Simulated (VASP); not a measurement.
# Gap renormalisation by electron-phonon coupling for 5 systems

PBE, electron-phonon self-energy by perturbation theory (Fan-Migdal and Debye-Waller), VASP 6.6.1. Variation: as recommended.

| System | Space group | k mesh | ELPH_IGNORE_IMAG_PHONONS | Zero-point change of the fundamental gap (meV) | Change of the fundamental gap at 300 K (meV) | Gap without the coupling (eV) |
|---|---|---|---|---|---|---|
| Si | Fd-3m | 6 × 6 × 6 | T | -85.5 | -121.0 | 0.749 |
| GaP | F-43m | 6 × 6 × 6 | default | -55.9 | -117.1 | 1.586 |
| CdSe | P6_3mc | 5 × 5 × 3 | T | -10.6 | -41.9 | 0.538 |
| CdSe | F-43m | 6 × 6 × 6 | T | -9.7 | -33.4 | 0.494 |
| BeTe | F-43m | 6 × 6 × 6 | T | -85.6 | -126.3 | 2.019 |

Limits: The supercell of the potential isn't shown to be converged; the gap is that between points of the mesh, which can miss the true band edges, and the mesh isn't shown to be converged; for Si, CdSe, BeTe: points of the mesh where the interpolated phonons come out imaginary (near Gamma, with a small supercell) are skipped; for GaP, CdSe, BeTe: in a polar crystal the result changes slowly with the q mesh; for CdSe, BeTe: runs without spin-orbit coupling miss its shifts and splittings of the bands, which are large with heavy elements; for CdSe: the force constants come from a small supercell.

## Input for Si (Fd-3m)

INCAR.step1:
```
ALGO = Normal
EDIFF = 1E-8
EDIFFG = -0.001
EFERMI = MIDGAP
ENCUT = 320
GGA = PE
IBRION = 2
ISIF = 3
ISMEAR = 0
LASPH = T
LCHARG = F
LREAL = F
LWAVE = F
NELM = 100
NSW = 60
PREC = Accurate
SIGMA = 0.01
```

INCAR.step2:
```
ALGO = Normal
EDIFF = 1E-6
EFERMI = MIDGAP
ELPH_POT_GENERATE = T
ELPH_POT_LATTICE = 0.0000000000 2.7333846027 2.7333846027 2.7333846027 0.0000000000 2.7333846027 2.7333846027 2.7333846027 0.0000000000
ENCUT = 320
GGA = PE
IBRION = 6
ISMEAR = 0
KPAR = 2
LASPH = T
LCHARG = F
LREAL = F
LWAVE = F
NELM = 100
NFREE = 2
NSW = 1
POTIM = 0.015
PREC = Accurate
SIGMA = 0.01
```

INCAR.step3:
```
ALGO = Normal
EDIFF = 1E-8
EFERMI = MIDGAP
ELPH_IGNORE_IMAG_PHONONS = T
ELPH_MODE = RENORM
ELPH_NBANDS = -2
ELPH_SELFEN_DELTA = 0.01
ELPH_SELFEN_TEMPS = 0 100 200 300 400 500 600
ENCUT = 320
GGA = PE
ISMEAR = 0
KPAR = 8
LASPH = T
LCHARG = F
LREAL = F
LWAVE = F
NELM = 100
PREC = Accurate
SIGMA = 0.01
```

KPOINTS.step1:
```
k-points
0
Gamma
  10 10 10
```

KPOINTS.step2:
```
Automatic mesh
0
Gamma
  2 2 2
  0 0 0
```

KPOINTS.step3:
```
k-points
0
Gamma
  6 6 6
```

KPOINTS_ELPH:
```
Automatic mesh
0
Gamma
  6 6 6
  0 0 0
```

POSCAR.step1:
```
Si
1.0
    0.0000000000      2.7218511865      2.7218511865
    2.7218511865      0.0000000000      2.7218511865
    2.7218511865      2.7218511865      0.0000000000
Si
2
Direct
    0.5000000000      0.5000000000      0.5000000000
    0.7500000000      0.7500000000      0.7500000000
```

POSCAR.step2:
```
Si
 1.0000000000000000
     0.0000000000000000    8.2001538081902048    8.2001538081902048
     8.2001538081902048    0.0000000000000000    8.2001538081902048
     8.2001538081902048    8.2001538081902048    0.0000000000000000
 Si
  54
Direct
  0.1666666666666667  0.1666666666666667  0.1666666666666667
  0.1666666666666666  0.1666666666666666  0.4999999999999999
  0.1666666666666666  0.1666666666666666  0.8333333333333334
  0.1666666666666666  0.4999999999999999  0.1666666666666667
  0.1666666666666666  0.4999999999999999  0.4999999999999999
  0.1666666666666663  0.4999999999999996  0.8333333333333337
  0.1666666666666667  0.8333333333333334  0.1666666666666666
  0.1666666666666664  0.8333333333333331  0.5000000000000001
  0.1666666666666667  0.8333333333333333  0.8333333333333333
  0.4999999999999999  0.1666666666666666  0.1666666666666667
  0.4999999999999999  0.1666666666666666  0.4999999999999999
  0.4999999999999996  0.1666666666666663  0.8333333333333337
  0.4999999999999999  0.4999999999999999  0.1666666666666666
  0.4999999999999999  0.4999999999999999  0.4999999999999999
  0.4999999999999999  0.4999999999999999  0.8333333333333331
  0.4999999999999999  0.8333333333333334  0.1666666666666666
  0.4999999999999997  0.8333333333333329  0.5000000000000003
  0.5000000000000002  0.8333333333333335  0.8333333333333330
  0.8333333333333334  0.1666666666666667  0.1666666666666666
  0.8333333333333331  0.1666666666666664  0.5000000000000001
  0.8333333333333333  0.1666666666666667  0.8333333333333333
  0.8333333333333334  0.4999999999999999  0.1666666666666666
  0.8333333333333330  0.4999999999999998  0.5000000000000002
  0.8333333333333335  0.5000000000000002  0.8333333333333330
  0.8333333333333333  0.8333333333333333  0.1666666666666667
  0.8333333333333333  0.8333333333333333  0.5000000000000000
  0.8333333333333333  0.8333333333333333  0.8333333333333333
  0.2500000000000000  0.2500000000000000  0.2500000000000000
  0.2500000000000000  0.2500000000000000  0.5833333333333333
  0.2500000000000000  0.2500000000000000  0.9166666666666667
  0.2500000000000000  0.5833333333333333  0.2500000000000000
  0.2499999999999999  0.5833333333333334  0.5833333333333334
  0.2499999999999998  0.5833333333333330  0.9166666666666670
  0.2500000000000000  0.9166666666666667  0.2500000000000000
  0.2499999999999998  0.9166666666666665  0.5833333333333335
  0.2500000000000001  0.9166666666666666  0.9166666666666666
  0.5833333333333333  0.2500000000000000  0.2500000000000000
  0.5833333333333334  0.2499999999999999  0.5833333333333334
  0.5833333333333330  0.2499999999999998  0.9166666666666670
  0.5833333333333334  0.5833333333333334  0.2499999999999999
  0.5833333333333334  0.5833333333333334  0.5833333333333334
  0.5833333333333334  0.5833333333333334  0.9166666666666666
  0.5833333333333333  0.9166666666666667  0.2500000000000000
  0.5833333333333331  0.9166666666666664  0.5833333333333336
  0.5833333333333336  0.9166666666666669  0.9166666666666664
  0.9166666666666667  0.2500000000000000  0.2500000000000000
  0.9166666666666665  0.2499999999999998  0.5833333333333335
  0.9166666666666666  0.2500000000000001  0.9166666666666666
  0.9166666666666667  0.5833333333333333  0.2500000000000000
  0.9166666666666664  0.5833333333333331  0.5833333333333336
  0.9166666666666669  0.5833333333333336  0.9166666666666664
  0.9166666666666666  0.9166666666666666  0.2500000000000001
  0.9166666666666666  0.9166666666666666  0.5833333333333334
  0.9166666666666666  0.9166666666666666  0.9166666666666666
```

Commands (each step's output is kept before the next begins):
```
cat potpaw_PBE.64/Si/POTCAR > POTCAR
cp INCAR.step1 INCAR
cp KPOINTS.step1 KPOINTS
cp POSCAR.step1 POSCAR
mpirun -np 8 vasp_std > vasp.out
cp CONTCAR POSCAR
cp INCAR.step2 INCAR
cp KPOINTS.step2 KPOINTS
cp POSCAR.step2 POSCAR
mpirun -np 8 vasp_std > vasp.out
cp CONTCAR_ELPH POSCAR
cp INCAR.step3 INCAR
cp KPOINTS.step3 KPOINTS
mpirun -np 8 vasp_std > vasp.out
```

Run times: 5 timed runs behind this (inputs of 2 to 4 atoms) took 9.8 to 73 min of wall time each (median 12 min), on 8 MPI ranks of various Intel Xeon processors. The hosts were shared with other jobs.
